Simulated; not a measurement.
TiAu:

```
CELL_PARAMETERS angstrom
3.32226 0.00000 0.00000
0.00000 3.32226 0.00000
0.00000 0.00000 6.10292
ATOMIC_POSITIONS crystal
Au 0.50000 0.00000 0.63966
Au 0.00000 0.50000 0.36034
Ti 0.50000 0.00000 0.13550
Ti 0.00000 0.50000 0.86450
```

Measurements of this composition are mostly on another form, of space group No. 51.

Program: an electronic-structure code. Alike in all runs: task band structure; potentials or basis all-electron LAPW, scalar-relativistic; no spin polarisation; cell as given; k mesh 8 × 8 × 5; smearing fermi-dirac 0.05 eV; basis error allowed 0.002 eV/atom.

Order these runs on this cell by their pressure, lowest first.
A. level r2SCAN; cutoff (eV) 244
B. level PBEsol; cutoff (eV) 244
C. level LDA; cutoff (eV) 243

C (-8.1 GPa), B (-3.7 GPa), A (-0.1 GPa).

Not every run made on this cell is shown here.

Time and hardware: 3 timed runs behind this (inputs of 4 atoms) took 32 to 37 s of wall time each, on 2 threads of AMD EPYC 7R43 (Zen 3). The hosts were shared, and the program was a development build.
